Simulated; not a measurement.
Starting structure of a cell relaxation (symmetry kept):

```yaml
crystal:
  lattice:
    - [4.72500, 0.00000, 0.00000]
    - [0.00000, 4.72500, 0.00000]
    - [0.00000, 0.00000, 4.72500]
  atoms:
    - { symbol: Mn, position: [0.63711, 0.13711, 0.36289] }
    - { symbol: Mn, position: [0.13711, 0.36289, 0.63711] }
    - { symbol: Mn, position: [0.36289, 0.63711, 0.13711] }
    - { symbol: Mn, position: [0.86289, 0.86289, 0.86289] }
    - { symbol: Ge, position: [0.34236, 0.84236, 0.65764] }
    - { symbol: Ge, position: [0.84236, 0.65764, 0.34236] }
    - { symbol: Ge, position: [0.65764, 0.34236, 0.84236] }
    - { symbol: Ge, position: [0.15764, 0.15764, 0.15764] }
```

These are results of DFT PBE, scalar-relativistic, plane waves, PAW, not measurements.

Cutoff 420 eV; k points 8×8×8 on the computed 8-atom cell (Γ-centred); Gaussian smearing, width 0.10 eV; collinear spin from starting moments 2.26 2.26 2.26 2.26 0 0 0 0 μB.

Q: What does it relax to?

A: The volume increases by 0.28 Å³/atom to 13.46 Å³/atom, and the energy falls by 2.7 meV/atom. The cell ends with a moment of 8.00 μB (only this magnetic start was tried). Final structure:
```yaml
crystal:
  lattice:
    - [4.75765, 0.00000, 0.00000]
    - [0.00000, 4.75765, 0.00000]
    - [0.00000, 0.00000, 4.75765]
  atoms:
    - { symbol: Mn, position: [0.63652, 0.13652, 0.36348] }
    - { symbol: Mn, position: [0.13652, 0.36348, 0.63652] }
    - { symbol: Mn, position: [0.36348, 0.63652, 0.13652] }
    - { symbol: Mn, position: [0.86348, 0.86348, 0.86348] }
    - { symbol: Ge, position: [0.34296, 0.84296, 0.65704] }
    - { symbol: Ge, position: [0.84296, 0.65704, 0.34296] }
    - { symbol: Ge, position: [0.65704, 0.34296, 0.84296] }
    - { symbol: Ge, position: [0.15704, 0.15704, 0.15704] }
```

Only parallel moments were tried here.

A run of the PBE cell relaxation behind this (8 atoms in its input) took 8.4 min (wall time) on 2 threads of Intel Xeon at 2.5 GHz (Skylake/Cascade Lake), with a peak memory of 0.82 GiB. Launch command: `dft run input.yaml --threads 2 --pin off --max-ram 5120MiB --backend cpu --events-out ev --progress --plain --runs-dir out`. The host was shared, so the time is rough. The program was a development build.
